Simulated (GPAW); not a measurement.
# VSe2 (P-3m1) in GPAW: single point with PBE

Aim: the single point of VSe2 with PBE.

Program: GPAW 26.7.0. These are calculated values, not measurements. Logs are shortened: lines on timing, memory, paths and dates and some standing lists are left out, and cuts for length are marked. The log counts tension as positive stress, the text compression.

## Step 1: Starting point

Symmetry: P-3m1, No. 164, trigonal system. The conventional cell has a = 3.355 Å, b = 3.355 Å, c = 6.134 Å, α = 90.00°, β = 90.00°, γ = 120.00°. Around Se (site symmetry 3m) lie 3 V at 2.47 Å. V (site symmetry -3m) has 6 Se at 2.47 Å as nearest neighbours.

## Step 2: Single point, PBE, collinear spin, ferromagnetic start

run.py

```python
from ase import Atoms
from ase.dft.bandgap import bandgap
from ase.io import write
from ase.units import GPa
from gpaw import GPAW, PW

atoms = Atoms(['Se', 'Se', 'V'],
              cell=[[3.355, 0.0, 0.0],
                    [-1.6775, 2.9055152297, 0.0],
                    [0.0, 0.0, 6.134]],
              scaled_positions=[[0.6666666667, 0.3333333333, 0.75],
                                [0.3333333333, 0.6666666667, 0.25],
                                [0.0, 0.0, 0.0]],
              pbc=True)
atoms.set_initial_magnetic_moments([0.0, 0.0, 3.5])

calc = GPAW(mode=PW(600),
            xc='PBE',
            kpts={'size': (9, 9, 5), 'gamma': True},
            occupations={'name': 'fermi-dirac', 'width': 0.05},
            nbands=25,
            convergence={'density': 1e-05, 'energy': 1e-05},
            maxiter=150,
            txt='gpaw.txt')
atoms.calc = calc
energy = atoms.get_potential_energy()
forces = atoms.get_forces()
stress = atoms.get_stress()
calc.write('gs.gpw')
write('result.traj', atoms)
print(f'Energy: {energy:.6f} eV')
print('Forces (eV/A):')
print(forces.round(4))
print('Stress (GPa):', (stress / GPa).round(3))
print('Moments:', calc.get_magnetic_moments().round(3))
print('Fermi level:', round(calc.get_fermi_level(), 4), 'eV')
print(f'Gap: {bandgap(calc)[0]:.4f} eV, direct: {bandgap(calc, direct=True)[0]:.4f} eV')
```

Potentials or basis: GPAW PAW data sets (gpaw-data 1.2.1), pw.

The run is started by

```console
$ OMP_NUM_THREADS=1 python run.py
```

gpaw.txt:

```text
__  _  _
 | _ |_)|_||  |
 |__||  | ||/\| - 26.7.0

Input parameters:
  mode=PW(ecut=600.0),
  convergence={'density': 1e-05, 'energy': 1e-05},
  kpts=MonkhorstPack(size=(9, 9, 5), gamma=True),
  maxiter=150,
  nbands=25,
  occupations=Occupations(name='fermi-dirac', width=0.05),
  xc=XC(name='PBE')

Diagonalizing LCAO Hamiltonian
Converting LCAO to pw mode

            Se

         Se

       V

Atoms  # Å, Bohr magnetons
|   | symbol |         x |        y |        z |    initial magnetic moments |
|---|--------|-----------|----------|----------|-----------------------------|
| 0 |     Se |  1.677500 | 0.968505 | 4.600500 | ( 0.0000,  0.0000,  0.0000) |
| 1 |     Se | -0.000000 | 1.937010 | 1.533500 | ( 0.0000,  0.0000,  0.0000) |
| 2 |      V |  0.000000 | 0.000000 | 0.000000 | ( 0.0000,  0.0000,  3.5000) |

Unit cell  # Å
| periodic |         x |        y |        z |  lengths |     angles |
|----------|-----------|----------|----------|----------|------------|
|      yes |  3.355000 | 0.000000 | 0.000000 | 3.355000 |  90.000000 |
|      yes | -1.677500 | 2.905515 | 0.000000 | 3.355000 |  90.000000 |
|      yes |  0.000000 | 0.000000 | 6.134000 | 6.134000 | 120.000000 |

Number of symmetries: 12
Symmetry operations  # r_c * U_cc + t_c -> r_c
|    | kind |            matrix            |
|----|------|------------------------------|
|  0 |  σ   |  1, 1, 0,  0,-1, 0,  0, 0, 1 |
|  1 |  S6  |  1, 1, 0, -1, 0, 0,  0, 0,-1 |
|  2 |  E   |  1, 0, 0,  0, 1, 0,  0, 0, 1 |
|  3 |  C2  |  1, 0, 0, -1,-1, 0,  0, 0,-1 |
|  4 |  C2  |  0, 1, 0,  1, 0, 0,  0, 0,-1 |
|  5 |  C3  |  0, 1, 0, -1,-1, 0,  0, 0, 1 |
|  6 |  S6  |  0,-1, 0,  1, 1, 0,  0, 0,-1 |
|  7 |  σ   |  0,-1, 0, -1, 0, 0,  0, 0, 1 |
|  8 |  σ   | -1, 0, 0,  1, 1, 0,  0, 0, 1 |
|  9 |  i   | -1, 0, 0,  0,-1, 0,  0, 0,-1 |
| 10 |  C3  | -1,-1, 0,  1, 0, 0,  0, 0, 1 |
| 11 |  C2  | -1,-1, 0,  0, 1, 0,  0, 0,-1 |

BZ-sampling:
  Number of BZ points: 405
  Number of IBZ points: 50

  Monkhorst-Pack size: [9, 9, 5]
  Monkhorst-Pack shift: [0, 0, 0]

K-points  # in reciprocal-cell coordinates
|     |                                coordinates |     weight |
|-----|--------------------------------------------|------------|
|   0 | (  0.00000000,   0.00000000,   0.00000000) | 0.00246914 |
|   1 | (  0.00000000,   0.00000000,   0.20000000) | 0.00493827 |
|   2 | (  0.00000000,   0.00000000,   0.40000000) | 0.00493827 |
|   3 | (  0.11111111,   0.00000000,  -0.40000000) | 0.01481481 |
|   4 | (  0.11111111,   0.00000000,  -0.20000000) | 0.01481481 |
|   5 | (  0.11111111,   0.00000000,   0.00000000) | 0.01481481 |
|   6 | (  0.11111111,   0.00000000,   0.20000000) | 0.01481481 |
|   7 | (  0.11111111,   0.00000000,   0.40000000) | 0.01481481 |
|   8 | (  0.22222222,  -0.11111111,   0.00000000) | 0.01481481 |
|   9 | (  0.22222222,  -0.11111111,   0.20000000) | 0.02962963 |
| ... |                                            |            |
|  49 | (  0.44444444,   0.44444444,   0.40000000) | 0.02962963 |

Plane wave coefficients: 2022
Cutoff: 600.0 eV

Spin-components: 2 (collinear spins)
Bands:           25
Projectors:      16
Spin-degeneracy: 1
Datatype:        complex128

Parallelization:
  kpt:    1
  domain: 1
  band:   1

Density:
  Valence electrons: 25.0
  Components: 2
  Grid points: [20 20 35]
  Charge: 0.0  # |e|

Potential:
  Grid points: [20 20 35]

species:
  Se:
    name:    Selenium
    Z:       34.0
    valence: 6
    core:    28
    charge:  0.0  # [|e|]
    compensation charges:
      type: gauss
      rc: 0.27  # [Å]
      lmax: 2
    cutoffs:
      filter: 1.77  # [Å]
      core: 2.67  # [Å]
    projectors
    | kind |    occ | energy [eV] | rcut [Å] |
    |------|--------|-------------|----------|
    |   4s |  2.000 |     -17.277 |    0.847 |
    |   4p |  4.000 |      -6.512 |    1.005 |
    |    s |        |       9.935 |    0.847 |
    |    p |        |      20.699 |    1.005 |
    |    d |        |       0.000 |    0.847 |

    Using partial waves for Se as LCAO basis

  V:
    name:    Vanadium
    Z:       23.0
    valence: 13
    core:    10
    charge:  0.0  # [|e|]
    compensation charges:
      type: gauss
      rc: 0.37  # [Å]
      lmax: 2
    cutoffs:
      filter: 2.14  # [Å]
      core: 0.96  # [Å]
    projectors
    | kind |    occ | energy [eV] | rcut [Å] |
    |------|--------|-------------|----------|
    |   3s |  2.000 |     -70.222 |    1.254 |
    |   4s |  2.000 |      -4.702 |    1.254 |
    |   3p |  6.000 |     -44.043 |    1.281 |
    |   4p |  0.000 |      -1.444 |    1.281 |
    |   3d |  3.000 |      -5.164 |    1.169 |
    |    d |        |      22.047 |    1.169 |

    Using partial waves for V as LCAO basis

Reference energy: -158027.559823  # eV

eigensolver:
  PPCG
  Converge bands: occupied
  niter=2

density mixing:
  MSR1-Mixer
  Pratt-step length: 0.05
  Maximum mixing coefficient: 0.75
  Old densities: 10
  SVD Regularization: 0.005
  Good broyden scale: 1.0
  Trust region scale: 1.0
  Backstep threshold: 4.0
  History deletion threshold: 6.0
  Fourier metric: weight=20.0, sigma=0.015

occupation numbers:
  Fermi-Dirac:
    width: 0.0500  # eV

poisson solver:
  ecut: 4800.0  # eV

xc functional:
  name: PBE with 2 nearest neighbor stencil

convergence criteria:
- Maximum integral of absolute [dens]ity change: 1e-05 electrons / valence electron
- Maximum [total energy] change in last 3 cyles: 1e-05 eV / valence electron
- Maximum integral of absolute [eigenst]ate change: 4e-08 eV^2 / valence electron
maximum number of iterations: 150

SCF iterations
|iter     | |      energy | eigst |  dens |  magmom |
|---------|-|-------------|-------|-------|---------|
|iter:   1| |  -18.367539 | +0.22 |       |  +3.4982|
|iter:   2| |  -17.705483 | -1.75 | -0.70 |  +3.3732|
|iter:   3| |  -17.223723 | -1.60 | -0.77 |  +2.6124|
|iter:   4| |  -17.387250 | -2.56 | -1.06 |  +1.8612|
|iter:   5| |  -17.522584 | -2.61 | -1.34 |  +0.9323|
|iter:   6| |  -17.532721 | -3.23 | -1.63 |  +0.7543|
|iter:   7| |  -17.537732 | -3.68 | -1.78 |  +0.7456|
|iter:   8| |  -17.540586 | -3.61 | -2.17 |  +0.7125|
|iter:   9| |  -17.540700 | -4.53 | -2.83 |  +0.7103|
|iter:  10| |  -17.540641c| -5.17 | -3.29 |  +0.7019|
|iter:  11| |  -17.540609c| -6.27 | -3.85 |  +0.6982|
|iter:  12| |  -17.540603c| -7.63c| -4.38 |  +0.6972|
|iter:  13| |  -17.540604c| -8.24c| -5.01c|  +0.6973|

Converged in 13 steps
Energy contributions relative to reference atoms: (reference = -158027.559823)

Energy contributions:
  Kinetic:          18.404692
  Coulomb:         -18.740579
  Zero:              0.095881
  External:          0.000000
  Xc:              -17.295466
  Entropy:          -0.010264
  Spinorbit:         0.000000
  ----------------------------
  Free energy:     -17.545736
  Extrapolated:    -17.540604

dipole moment: (-4.048011, -7.011360, -14.802085)  # |e|*Ang

Total magnetic moment: (0.000000, 0.000000, 0.697260)

Local magnetic moments
|        x |        y |         z |
|----------|----------|-----------|
| 0.000000 | 0.000000 | -0.034366 |  # Se   0
| 0.000000 | 0.000000 | -0.034366 |  # Se   1
| 0.000000 | 0.000000 |  0.701830 |  # V    2

Fermi level: 7.077
Eigenvalues  # (at kpt = [0.000, 0.000, 0.000])
| band index |      eig [eV] | occ [0-1] |      eig [eV] | occ [0-1] |
|------------|---------------|-----------|---------------|-----------|
|          0 |       -58.019 |     1.000 |       -57.286 |     1.000 |
|        ... |               |           |               |           |
|          4 |        -7.590 |     1.000 |        -7.605 |     1.000 |
|          5 |        -6.162 |     1.000 |        -6.205 |     1.000 |
|          6 |         1.023 |     1.000 |         1.117 |     1.000 |
|          7 |         4.484 |     1.000 |         4.699 |     1.000 |
|          8 |         4.484 |     1.000 |         4.699 |     1.000 |
|          9 |         6.549 |     1.000 |         6.682 |     1.000 |
|         10 |         6.549 |     1.000 |         7.289 |     0.014 |
|         11 |         6.595 |     1.000 |         7.308 |     0.010 |
|         12 |         6.703 |     0.999 |         7.308 |     0.010 |
|         13 |         7.878 |     0.000 |         7.813 |     0.000 |
|         14 |         7.878 |     0.000 |         7.813 |     0.000 |
|         15 |        10.225 |     0.000 |        10.380 |     0.000 |
|         16 |        10.225 |     0.000 |        10.380 |     0.000 |
|         17 |        13.278 |     0.000 |        13.395 |     0.000 |
|         18 |        13.301 |     0.000 |        13.415 |     0.000 |
|        ... |               |           |               |           |
|         24 |        20.173 |     0.000 |        20.273 |     0.000 |

No gap
No difference between direct/indirect transitions

Forces  # eV/Ang
|        x |       y |        z |
|----------|---------|----------|
|  0.00000 | 0.00000 | -0.42472 |  # Se   0
| -0.00000 | 0.00000 |  0.42472 |  # Se   1
| -0.00000 | 0.00000 |  0.00000 |  # V    2

Stress tensor  # eV/Ang^3
|         x |         y |         z |
|-----------|-----------|-----------|
| -0.015407 |  0.000000 |  0.000000 |
|  0.000000 | -0.015407 |  0.000000 |
|  0.000000 |  0.000000 | -0.032778 |

# Writing to gs.gpw (mode='')
```

Wall time 1.7 min (1 thread of Arm Neoverse V1, shared host); peak memory 0.28 GiB.

Results:

```yaml
Free_energy: -17.5457 eV
Pressure: 3.4 GPa
Largest_force: 0.425 eV/Å
Band_gap_on_the_k_mesh: none (metal or under the smearing width)
Net_moment: 0.70 μB per cell
Site_moments: Se -0.03; V +0.70 μB
```

Forces in eV/Å, atoms in the order of the input:
```
Se   0.000  0.000 -0.425
Se   0.000  0.000  0.425
V    0.000  0.000  0.000
```

Caveat: this functional lacks dispersion, which binds the layers, so the pressure and a relaxed spacing across them are unreliable. With open d or f shells a metallic result of PBE can be an artefact of self-interaction; +U or a hybrid may open a gap.
